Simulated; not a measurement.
Ta2C:

```
Ta C
1.0
     3.10590    0.00000    0.00000
    -1.55295    2.68979    0.00000
     0.00000    0.00000    4.94640
Ta C
2 1
Direct
  0.66667 0.33333 0.74799
  0.33333 0.66667 0.25201
  0.00000 0.00000 0.00000
```

* Program: an electronic-structure code
* Task: single point
* Functional: PBE
* Potentials or basis: built-in PAW
* Cutoff: 420 eV (not typed: the program's choice for these potentials)
* k mesh: 10 × 10 × 6
* Occupations: fermi-dirac, width 0.05 eV
* Spin: no spin polarisation

On this cell: pressure 4.0 GPa; largest force 0.198 eV/Å; band gap on the k mesh none (metal or under the smearing width).

The same run follows on a disturbed copy (atoms moved at random, drawn with an rms of 0.05 Å):

```
CELL_PARAMETERS angstrom
3.10590 0.00000 0.00000
-1.55295 2.68979 0.00000
0.00000 0.00000 4.94640
ATOMIC_POSITIONS crystal
Ta 0.67865 0.34142 0.75177
Ta 0.32986 0.66621 0.25917
C 0.01100 0.99955 0.00600
```

Question: What changes?

Answer: The energy (extrapolated to zero smearing) moves by +3.8 meV/atom; pressure 3.6 GPa; largest force 0.552 eV/Å; band gap on the k mesh none (metal or under the smearing width).

Forces in eV/Å, atoms in the order of the input:
```
Ta   0.068 -0.225  0.069
Ta   0.433  0.000 -0.014
C   -0.501  0.225 -0.054
```

Stress tensor (GPa, compression positive):
```
4.02 0.03 0.99
0.03 3.92 0.59
0.99 0.59 2.94
```

Time and hardware: of two timed runs behind this (PBE single point; inputs of 3 atoms), the shorter took 3.2 s of wall time and the longer 13 s, on one thread of Intel Xeon at 2.3 GHz. Launch command: `dft run input.yaml --threads 1 --pin off --max-ram 3584MiB --backend cpu --events-out ev --progress --plain --runs-dir out`. The hosts were shared, so the times are rough. The program was a development build.
